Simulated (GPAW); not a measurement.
# ZnS (Wurtzite-2H) (P6_3mc) in GPAW: a series of runs

Aim: see how the results for ZnS (Wurtzite-2H) move with the level of theory and the settings. Levels: PBEsol+D3(BJ), PBE, TPSS. Tasks: relaxation of cell and atoms, single point.

Program: GPAW 26.7.0. These are calculated values, not measurements. Logs are shortened: lines on timing, memory, paths and dates and some standing lists are left out, and cuts for length are marked. The log counts tension as positive stress, the text compression.

**Experimental background.**

A printed reference work, monograph reports, for a bulk crystal of ZnS at 4 K: band gap 3.911 eV (direct).

The runs below are set against these values where they give the same quantity.

## 1. Starting point

It takes space group P6_3mc (No. 186, hexagonal). The conventional cell has a = 3.811 Å, b = 3.811 Å, c = 6.234 Å, α = 90.00°, β = 90.00°, γ = 120.00°. Zn (site symmetry 3m) has 4 S at 2.31 to 2.40 Å as nearest neighbours. S (site symmetry 3m) has 4 Zn at 2.31 to 2.40 Å as nearest neighbours.

## 2. Relaxation of cell and atoms, PBEsol+D3(BJ)

The input, run.py:

```python
from ase.calculators.mixing import SumCalculator
from ase.filters import FrechetCellFilter
from ase.io import read, write
from ase.optimize import BFGS
from dftd3.ase import DFTD3
from gpaw import GPAW, PW, setup_paths

setup_paths.insert(0, '.')

atoms = read('ZnS.cif')

calc = GPAW(mode=PW(600),
            xc='PBEsol',
            kpts={'size': (6, 6, 3), 'gamma': True},
            occupations={'name': 'fermi-dirac', 'width': 0.05},
            nbands=31,
            convergence={'density': 1e-05, 'energy': 1e-05},
            maxiter=150,
            txt='gpaw.txt')
atoms.calc = SumCalculator([calc, DFTD3(method='pbesol', damping='d3bj')])
opt = BFGS(FrechetCellFilter(atoms), trajectory='relax.traj', logfile='-')
done = opt.run(fmax=0.02, steps=100)
calc.write('gs.gpw')
write('result.traj', atoms)
print('Converged:', done)
print('Cell:', atoms.cell.cellpar().round(4))
print('Volume:', round(atoms.get_volume(), 4))
print(atoms.get_scaled_positions().round(5))
```

The input, ZnS.cif:

```cif
data_ZnS
_cell_length_a 3.81100000
_cell_length_b 3.81100000
_cell_length_c 6.23400000
_cell_angle_alpha 90.00000000
_cell_angle_beta 90.00000000
_cell_angle_gamma 120.00000000
_space_group_name_H-M_alt 'P6_3mc'
_space_group_name_Hall 'P 6c -2c'
_space_group_IT_number 186
loop_
_space_group_symop_operation_xyz
'x,y,z'
'x-y,x,z+1/2'
'-y,x-y,z'
'-x,-y,z+1/2'
'-x+y,-x,z'
'y,-x+y,z+1/2'
'y,x,z+1/2'
'x,x-y,z'
'x-y,-y,z+1/2'
'-y,-x,z'
'-x,-x+y,z+1/2'
'-x+y,y,z'
loop_
_atom_site_label
_atom_site_type_symbol
_atom_site_symmetry_multiplicity
_atom_site_Wyckoff_symbol
_atom_site_fract_x
_atom_site_fract_y
_atom_site_fract_z
_atom_site_occupancy
Zn1 Zn 2 b 0.6666666667 0.3333333333 0.5000000000 1
S1 S 2 b 0.6666666667 0.3333333333 0.8850000000 1
```

Potentials or basis: PAW data sets generated in the run's folder for this functional, pw.

Started as:

```bash
> gpaw-setup -f PBEsol S Zn
> OMP_NUM_THREADS=1 python run.py
```

gpaw.txt:

```text
__  _  _
 | _ |_)|_||  |
 |__||  | ||/\| - 26.7.0

Input parameters:
  mode=PW(ecut=600.0),
  convergence={'density': 1e-05, 'energy': 1e-05},
  kpts=MonkhorstPack(size=(6, 6, 3), gamma=True),
  maxiter=150,
  nbands=31,
  occupations=Occupations(name='fermi-dirac', width=0.05),
  xc=XC(name='PBEsol')

Diagonalizing LCAO Hamiltonian
Converting LCAO to pw mode

            S

            Zn
        S

        Zn

Atoms  # Å, Bohr magnetons
|   | symbol |        x |        y |        z |    initial magnetic moments |
|---|--------|----------|----------|----------|-----------------------------|
| 0 |     Zn | 1.905500 | 1.100141 | 3.117000 | ( 0.0000,  0.0000,  0.0000) |
| 1 |     Zn | 0.000000 | 2.200282 | 0.000000 | ( 0.0000,  0.0000,  0.0000) |
| 2 |      S | 1.905500 | 1.100141 | 5.517090 | ( 0.0000,  0.0000,  0.0000) |
| 3 |      S | 0.000000 | 2.200282 | 2.400090 | ( 0.0000,  0.0000,  0.0000) |

Unit cell  # Å
| periodic |         x |        y |        z |  lengths |     angles |
|----------|-----------|----------|----------|----------|------------|
|      yes |  3.811000 | 0.000000 | 0.000000 | 3.811000 |  90.000000 |
|      yes | -1.905500 | 3.300423 | 0.000000 | 3.811000 |  90.000000 |
|      yes |  0.000000 | 0.000000 | 6.234000 | 6.234000 | 120.000000 |

Number of symmetries: 6
Symmetry operations  # r_c * U_cc + t_c -> r_c
|   | kind |            matrix            |
|---|------|------------------------------|
| 0 |  σ   |  1, 1, 0,  0,-1, 0,  0, 0, 1 |
| 1 |  E   |  1, 0, 0,  0, 1, 0,  0, 0, 1 |
| 2 |  C3  |  0, 1, 0, -1,-1, 0,  0, 0, 1 |
| 3 |  σ   |  0,-1, 0, -1, 0, 0,  0, 0, 1 |
| 4 |  σ   | -1, 0, 0,  1, 1, 0,  0, 0, 1 |
| 5 |  C3  | -1,-1, 0,  1, 0, 0,  0, 0, 1 |
[... 217 lines left out ...]
Atoms  # Å, Bohr magnetons
|   | symbol |        x |        y |        z |    initial magnetic moments |
|---|--------|----------|----------|----------|-----------------------------|
| 0 |     Zn | 1.903186 | 1.098805 | 3.115085 | ( 0.0000,  0.0000,  0.0000) |
| 1 |     Zn | 0.000000 | 2.197609 | 0.004436 | ( 0.0000,  0.0000,  0.0000) |
| 2 |      S | 1.903186 | 1.098805 | 5.501411 | ( 0.0000,  0.0000,  0.0000) |
| 3 |      S | 0.000000 | 2.197609 | 2.390763 | ( 0.0000,  0.0000,  0.0000) |

Unit cell  # Å
| periodic |         x |        y |        z |  lengths |     angles |
|----------|-----------|----------|----------|----------|------------|
|      yes |  3.806371 | 0.000000 | 0.000000 | 3.806371 |  90.000000 |
|      yes | -1.903186 | 3.296414 | 0.000000 | 3.806371 |  90.000000 |
|      yes |  0.000000 | 0.000000 | 6.221297 | 6.221297 | 120.000000 |

Number of symmetries: 6
Symmetry operations  # r_c * U_cc + t_c -> r_c
|   | kind |            matrix            |
|---|------|------------------------------|
| 0 |  σ   |  1, 1, 0,  0,-1, 0,  0, 0, 1 |
| 1 |  E   |  1, 0, 0,  0, 1, 0,  0, 0, 1 |
| 2 |  C3  |  0, 1, 0, -1,-1, 0,  0, 0, 1 |
| 3 |  σ   |  0,-1, 0, -1, 0, 0,  0, 0, 1 |
| 4 |  σ   | -1, 0, 0,  1, 1, 0,  0, 0, 1 |
| 5 |  C3  | -1,-1, 0,  1, 0, 0,  0, 0, 1 |
[... 198 lines left out ...]
Forces  # eV/Ang
|        x |        y |        z |
|----------|----------|----------|
|  0.00000 |  0.00000 |  0.27516 |  # Zn   0
|  0.00000 | -0.00000 |  0.27518 |  # Zn   1
| -0.00000 |  0.00000 | -0.27478 |  # S    2
|  0.00000 | -0.00000 | -0.27467 |  # S    3

Interpolating wave functions to new cell

           S

        S  Zn

        Zn

Atoms  # Å, Bohr magnetons
|   | symbol |        x |        y |        z |    initial magnetic moments |
|---|--------|----------|----------|----------|-----------------------------|
| 0 |     Zn | 1.881975 | 1.086559 | 3.097375 | ( 0.0000,  0.0000,  0.0000) |
| 1 |     Zn | 0.000000 | 2.173118 | 0.041997 | ( 0.0000,  0.0000,  0.0000) |
| 2 |      S | 1.881975 | 1.086559 | 5.366081 | ( 0.0000,  0.0000,  0.0000) |
| 3 |      S | 0.000000 | 2.173118 | 2.310715 | ( 0.0000,  0.0000,  0.0000) |
[... 211 lines left out ...]
Stress tensor  # eV/Ang^3
|         x |         y |         z |
|-----------|-----------|-----------|
| -0.007591 |  0.000000 |  0.000000 |
|  0.000000 | -0.007591 | -0.000000 |
|  0.000000 | -0.000000 | -0.025775 |

Forces  # eV/Ang
|        x |       y |        z |
|----------|---------|----------|
|  0.00000 | 0.00000 | -0.21885 |  # Zn   0
| -0.00000 | 0.00000 | -0.21880 |  # Zn   1
|  0.00000 | 0.00000 |  0.21895 |  # S    2
| -0.00000 | 0.00000 |  0.21866 |  # S    3

Interpolating wave functions to new cell

           S

           Zn
        S
[... 459 lines left out ...]
Stress tensor  # eV/Ang^3
|         x |         y |         z |
|-----------|-----------|-----------|
| -0.007423 |  0.000000 |  0.000000 |
|  0.000000 | -0.007423 | -0.000000 |
|  0.000000 | -0.000000 | -0.015024 |

Forces  # eV/Ang
|       x |       y |        z |
|---------|---------|----------|
| 0.00000 | 0.00000 | -0.04354 |  # Zn   0
| 0.00000 | 0.00000 | -0.04358 |  # Zn   1
| 0.00000 | 0.00000 |  0.04374 |  # S    2
| 0.00000 | 0.00000 |  0.04371 |  # S    3

Interpolating wave functions to new cell

           S

        S  Zn

        Zn

Atoms  # Å, Bohr magnetons
|   | symbol |        x |        y |        z |    initial magnetic moments |
|---|--------|----------|----------|----------|-----------------------------|
| 0 |     Zn | 1.876365 | 1.083320 | 3.094296 | ( 0.0000,  0.0000,  0.0000) |
| 1 |     Zn | 0.000000 | 2.166640 | 0.030509 | ( 0.0000,  0.0000,  0.0000) |
| 2 |      S | 1.876365 | 1.083320 | 5.392463 | ( 0.0000,  0.0000,  0.0000) |
| 3 |      S | 0.000000 | 2.166640 | 2.328668 | ( 0.0000,  0.0000,  0.0000) |
[... 1404 lines left out ...]
Stress tensor  # eV/Ang^3
|         x |         y |         z |
|-----------|-----------|-----------|
| -0.014631 |  0.000000 | -0.000000 |
|  0.000000 | -0.014631 | -0.000000 |
| -0.000000 | -0.000000 | -0.013986 |

Forces  # eV/Ang
|        x |       y |        z |
|----------|---------|----------|
|  0.00000 | 0.00000 |  0.01429 |  # Zn   0
| -0.00000 | 0.00000 |  0.01436 |  # Zn   1
|  0.00000 | 0.00000 | -0.01413 |  # S    2
| -0.00000 | 0.00000 | -0.01430 |  # S    3

# Writing to gs.gpw (mode='')
```

stdout:

```text
Step          Energy          fmax
BFGS:    0      -16.321760        0.571133
BFGS:    1      -16.334456        0.510302
BFGS:    2      -16.374569        0.216135
BFGS:    3      -16.379706        0.152618
BFGS:    4      -16.380610        0.129292
BFGS:    5      -16.382641        0.057326
BFGS:    6      -16.382719        0.045699
BFGS:    7      -16.382809        0.028724
BFGS:    8      -16.382948        0.027603
BFGS:    9      -16.383130        0.025365
BFGS:   10      -16.383244        0.012424
Converged: True
Cell: [  3.7467   3.7467   6.1542  90.      90.     120.    ]
Volume: 74.8176
[[0.66667 0.33333 0.50542]
 [0.33333 0.66667 0.00542]
 [0.66667 0.33333 0.87959]
 [0.33333 0.66667 0.37958]]
```

It took 3.5 min on 1 thread of Arm Neoverse V2, shared host; peak memory 0.25 GiB.

What came out:

```
Free energy                            : -16.3832 eV
Relaxed volume                         : 18.70 Å³/atom
Relaxed cell                           : a = 3.747 Å, b = 3.747 Å, c = 6.154 Å, α = 90.00°, β = 90.00°, γ = 120.00°
Space group after relaxing (to 0.05 Å) : P6_3mc (No. 186)
Energy gained by relaxing              : 15.4 meV/atom
Ionic steps                            : 11
Pressure after relaxing                : 0.0 GPa
Largest force after relaxing           : 0.013 eV/Å
Band gap on the k mesh                 : 2.27 eV, direct
Dispersion energy per atom             : -0.273 eV
```

Forces on the atoms (eV/Å):
```
Zn   0.000  0.000  0.013
Zn   0.000  0.000  0.013
S    0.000  0.000 -0.012
S    0.000  0.000 -0.013
```

The path:
```csv
step,energy change (eV),largest force (eV/Å),pressure (GPa),volume (Å³)
1,0.0000,0.3112,-3.41,78.41
2,-0.0127,0.2738,-3.14,78.06
3,-0.0528,0.2205,-0.13,74.97
4,-0.0579,0.0452,-0.88,75.62
5,-0.0588,0.0453,-0.69,75.45
6,-0.0609,0.0004,0.09,74.73
7,-0.0610,0.0109,0.08,74.74
8,-0.0610,0.0222,0.05,74.76
9,-0.0612,0.0280,0.03,74.79
10,-0.0614,0.0257,-0.01,74.82
11,-0.0615,0.0126,-0.02,74.82
```

Final structure:
```
Zn S
1.0
     3.74670    0.00000    0.00000
    -1.87335    3.24474    0.00000
     0.00000    0.00000    6.15424
Zn S
2 2
Direct
  0.66667 0.33333 0.50542
  0.33333 0.66667 0.00542
  0.66667 0.33333 0.87959
  0.33333 0.66667 0.37958
```

Caveat: the real-space grid changes only in steps as the cell moves. A hybrid or GW would open this gap; PBEsol tends to underestimate it.

[end of part 1 of 2]
